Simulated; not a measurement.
Tl2S with phosphorus replacing S, one structure, two calculations

Cell: a cell of Tl2S (space group R3) built from an entry of the Crystallography Open Database (COD), with the ions relaxed around the defect (PBE).

Space group R3:H (No. 146); a = 12.1500, c = 18.1900 Å, γ = 120.00°.

| site | Wyckoff | site symmetry | x | y | z |
| --- | --- | --- | --- | --- | --- |
| Tl1 | 9b | 1 | 0.4642 | 0.8587 | 0.5933 |
| Tl4 | 9b | 1 | 0.8072 | 0.5821 | 0.5711 |
| Tl7 | 9b | 1 | 0.1413 | 0.2401 | 0.5624 |
| Tl10 | 9b | 1 | 0.5828 | 0.7735 | 0.7767 |
| Tl13 | 9b | 1 | 0.2020 | 0.0766 | 0.4165 |
| Tl16 | 9b | 1 | 0.1902 | 0.0652 | 0.7452 |
| S19 | 3a | 3. | 0.0000 | 0.0000 | 0.0486 |
| S20 | 3a | 3. | 0.0000 | 0.0000 | 0.3016 |
| P | 3a | 3. | 0.0000 | 0.0000 | 0.6264 |
| S22 | 9b | 1 | 0.6677 | 0.9897 | 0.3653 |
| S25 | 9b | 1 | 0.3382 | 0.9874 | 0.6459 |

One atom of each set is listed; the run and its k-mesh use a cell of 27 atoms with edges of 9.27, 9.27, 9.27 Å.

First run. All values are calculated (DFT, PBE, plane waves and PAW, scalar-relativistic, 420 eV cutoff, Γ-centred 2×2×2 k-points, Fermi–Dirac smearing 0.01 eV, cell charge -1), not measured.

```tsv
site	V_zz (10²¹ V/m²)	η
Tl1	-13.61	0.40
Tl4	-9.57	0.64
Tl7	-30.7	0.43
Tl10	10.88	0.77
Tl13	-12.55	0.98
Tl16	15.38	0.87
S19	-1.22	0.00
S20	-1.41	0.00
P	0.097	0.00
S22	-2.14	0.30
S25	-1.25	0.52
```

Second run. The same atoms and settings, except that the functional is r2SCAN and the cutoff is 500 eV.

Q: Given the first result, estimate the second.

A: 

```json
{"site": "Tl1", "V_zz": "-14.88", "η": "0.42", "change of V_zz": "-1.27"}
{"site": "Tl4", "V_zz": "-10.66", "η": "0.63", "change of V_zz": "-1.09"}
{"site": "Tl7", "V_zz": "-34.1", "η": "0.42", "change of V_zz": "-3.37"}
{"site": "Tl10", "V_zz": "11.77", "η": "0.82", "change of V_zz": "+0.89"}
{"site": "Tl13", "V_zz": "-14.03", "η": "0.90", "change of V_zz": "-1.48"}
{"site": "Tl16", "V_zz": "16.82", "η": "0.93", "change of V_zz": "+1.44"}
{"site": "S19", "V_zz": "-1.32", "η": "0.00", "change of V_zz": "-0.10"}
{"site": "S20", "V_zz": "-1.50", "η": "0.00", "change of V_zz": "-0.09"}
{"site": "P", "V_zz": "-0.067", "η": "0.00", "change of V_zz": "-0.16"}
{"site": "S22", "V_zz": "-2.35", "η": "0.24", "change of V_zz": "-0.21"}
{"site": "S25", "V_zz": "-1.29", "η": "0.49", "change of V_zz": "-0.04"}
```

The largest change of V_zz is on Tl7, from -30.7 to -34.1. In per cent, |V_zz| changes by +8 to +12 on Tl, +3 to +10 on S (all sites that start above 0.5). V_zz changes sign on P (same axis).

The defect repeats with the cell of 27 atoms, so it feels its images: sites between two images don't show the values beside a lone defect, and zeros or small values of η there can come from the images' arrangement. S and Tl carry a gradient in the pure host already, so the values there aren't the defect's effect alone. The relaxation keeps the site symmetry 3 of the start, so the impurity can move only along its axis; a start off the site could end lower. A uniform background compensates the cell's charge. Spin–orbit coupling is left out, which by the program's warning shifts gradients at and beside heavy atoms such as Tl by some per cent, and by up to a factor of two.
For the first run: With a gap of 0.8 eV on this mesh, small gradients can still move by 0.1 × 10²¹ V/m² or more as the k-mesh gets denser.

Time and hardware: of two timed runs behind this (inputs of 27 atoms), the shorter took 6.4 min of wall time and the longer 12 min, on one thread of AMD EPYC 7571. Launch command: `dft run input.yaml --threads 1 --pin off --max-ram 3072MiB --backend cpu --events-out ev --progress --plain --runs-dir out`. The machines were shared, so the times are rough. The program was a development build.
